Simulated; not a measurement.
**ZrPbO$_{3}$ (Pm-3m), random displacements**

Method: DFT PBEsol, scalar-relativistic, plane waves, PAW. The runs took a 420 eV cutoff, a Γ-centred 8×8×8 mesh and Gaussian smearing (0.05 eV). Spin–orbit coupling is left out, which matters for the heavy elements here. No spin polarisation. Energies are free energies at this smearing, counted from the undisturbed cell; pressure is positive in compression.

The starting cell (relaxed at this level; it needn't be the usual structure):

```
Zr Pb O
1.0
     4.14129    0.00000    0.00000
     0.00000    4.14129    0.00000
     0.00000    0.00000    4.14129
Zr Pb O
1 1 3
Direct
  0.00000 0.00000 0.00000
  0.50000 0.50000 0.50000
  0.50000 0.00000 0.00000
  0.00000 0.00000 0.50000
  0.00000 0.50000 0.00000
```

The atoms are displaced (Å, in the unstrained cell):

| atom | ux | uy | uz |
| --- | --- | --- | --- |
| Zr1 | 0.214 | -0.037 | -0.019 |
| Pb2 | -0.022 | -0.002 | 0.288 |
| O3 | 0.041 | 0.069 | 0.044 |
| O4 | 0.098 | -0.090 | -0.407 |
| O5 | -0.330 | 0.060 | 0.094 |

Strain (Voigt, engineering shear): (-0.0570, 0.0527, 0.0070, -0.0551, 0.0197, 0.0076).

Problem. What are the energy change, the stress and the forces?

Solution. ΔE = 558.3 meV/atom; stress (xx, yy, zz, yz, xz, xy; compression positive) (31.84, -1.34, 26.17, 1.82, -1.88, 1.40) GPa; gap on the mesh 1.71 eV.
```tsv
atom	Fx (eV/Å)	Fy	Fz
Zr1	-5.18	0.65	-6.68
Pb2	0.93	-0.28	-0.27
O3	3.92	0.67	-1.62
O4	-0.47	-0.10	10.26
O5	0.80	-0.94	-1.69
```

Symmetry holds off the tilts and polar distortions that many cubic perovskites undergo.

Cost: 1 run of about 1.4 core-minutes, on Intel Xeon Processor @ 2.50GHz (Skylake/Cascade Lake) (shared hosts).